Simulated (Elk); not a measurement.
Crystal: AlN.

```
Al N
1.0
     0.00000    2.18399    2.18399
     2.18399    0.00000    2.18399
     2.18399    2.18399    0.00000
Al N
1 1
Direct
  0.00000 0.00000 0.00000
  0.25000 0.25000 0.25000
```

Measurements of this composition are mostly on another form, of space group No. 186.

Base run:

| Item | Value |
| --- | --- |
| Program | Elk 11.2.3 (patched build) |
| Functional | TB-mBJ |
| Potentials or basis | APW+lo |
| rgkmax | 8 |
| k mesh | 10 × 10 × 10 |
| Occupations | fermi-dirac, width 0.05 eV |
| Spin | no spin polarisation |

Its results: band gap on the k mesh 4.84 eV, indirect (least direct gap 5.50 eV).

The run is repeated on the same cell with these changes: functional from TB-mBJ to LDA. What comes out?

Band gap on the k mesh 3.24 eV, indirect (least direct gap 4.23 eV).

Caveats: some core charge leaks from the spheres; this is a model potential without an energy functional, so only levels have meaning (some runs).

Wall time of the runs with 2 atoms in the input: LDA band structure, 40 s; TB-mBJ band structure, 2 min. They ran on 2 threads of Arm Neoverse V1. Launch command: `OMP_NUM_THREADS=2 elk`. Each time covers all that its run computed. The hosts were shared, so the times are rough.
